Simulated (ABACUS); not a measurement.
The system is TiS2.

```
Ti S
1.0
     3.41200    0.00000    0.00000
    -1.70600    2.95488    0.00000
     0.00000    0.00000    5.69500
Ti S
1 2
Direct
  0.00000 0.00000 0.00000
  0.66667 0.33333 0.75000
  0.33333 0.66667 0.25000
```

| Item | Value |
| --- | --- |
| Program | ABACUS 3.10.1 |
| Task | single point |
| Functional | PBE |
| Potentials or basis | PseudoDojo NC SR 0.4.1 PBE standard |
| Cutoff | 1143 eV |
| Density cutoff | 4572 eV |
| Basis | plane waves |
| k mesh | 9 × 9 × 5 |
| Occupations | fermi-dirac, width 0.05 eV |
| Spin | no spin polarisation |

On this cell: pressure 0.4 GPa; largest force 0.135 eV/Å; band gap on the k mesh none (metal or under the smearing width).

The same run follows on a disturbed copy (atoms moved at random, drawn with an rms of 0.05 Å):

```
Ti S
1.0
     3.41200    0.00000    0.00000
    -1.70600    2.95488    0.00000
     0.00000    0.00000    5.69500
Ti S
1 2
Direct
  0.01780 0.99727 0.99978
  0.66940 0.33265 0.74946
  0.33983 0.65953 0.25554
```

**Question.** What does the disturbed cell give?

**Answer.** The energy (extrapolated to zero smearing) moves by +4.3 meV/atom; pressure -0.6 GPa; largest force 0.456 eV/Å; band gap on the k mesh none (metal or under the smearing width).

Forces on the atoms (eV/Å):
```
Ti  -0.063 -0.008  0.217
S    0.113 -0.047  0.233
S   -0.050  0.055 -0.450
```

Stress tensor (GPa, compression positive):
```
-0.72  0.19 -0.62
 0.19 -0.54  0.38
-0.62  0.38 -0.43
```

Time and hardware: of two timed runs behind this (PBE single point; inputs of 3 atoms), the shorter took 24 s of wall time and the longer 91 s, on 4 MPI ranks of Intel Xeon 6975P-C (Granite Rapids). Launch command: `OMP_NUM_THREADS=1 mpirun -np 4 abacus > log`. The hosts were shared with other jobs, which can slow a run.
